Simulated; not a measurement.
Crystal: LuN.

```
CELL_PARAMETERS angstrom
0.00000 2.38300 2.38300
2.38300 0.00000 2.38300
2.38300 2.38300 0.00000
ATOMIC_POSITIONS crystal
Lu 0.00000 0.00000 0.00000
N 0.50000 0.50000 0.50000
```

| Item | Value |
| --- | --- |
| Program | unnamed code |
| Task | relaxation of cell and atoms |
| Functional | LDA |
| Potentials or basis | all-electron LAPW, scalar-relativistic |
| Basis error allowed | 0.001 eV/atom |
| k mesh | 10 × 10 × 10 |
| Occupations | fermi-dirac, width 0.05 eV |
| Spin | no spin polarisation |

At the start: volume 13.53 Å³/atom.

Question: Where does the relaxation end?

Answer: Over 6 steps the energy falls by 36.5 meV/atom and the volume is 12.61 Å³/atom (-6.8 %); space group Fm-3m (No. 225, to 0.05 Å).

Step by step:
```tsv
step	energy change (eV)	largest force (eV/Å)	volume (Å³)
1	0.0000	0.0000	27.06
2	-0.0356	0.0000	24.04
3	-0.0725	0.0000	25.36
4	-0.0729	0.0000	25.24
5	-0.0729	0.0000	25.23
6	-0.0729	0.0000	25.23
```

Final structure:
```yaml
crystal:
  lattice:
    - [0.00000, 2.32788, 2.32788]
    - [2.32788, 0.00000, 2.32788]
    - [2.32788, 2.32788, 0.00000]
  atoms:
    - { symbol: Lu, position: [0.00000, 0.00000, 0.00000] }
    - { symbol: N, position: [0.50000, 0.50000, 0.50000] }
```

Time and hardware: the LDA cell relaxation behind this (2 atoms in its input) took 54 s of wall time on one thread of Arm Neoverse V1, with a peak memory of 0.34 GiB. Command: `dft run input.yaml --threads 1 --pin off --max-ram 3072MiB --backend cpu --events-out ev --progress --plain --runs-dir out`. The host was shared, and the program was a development build.
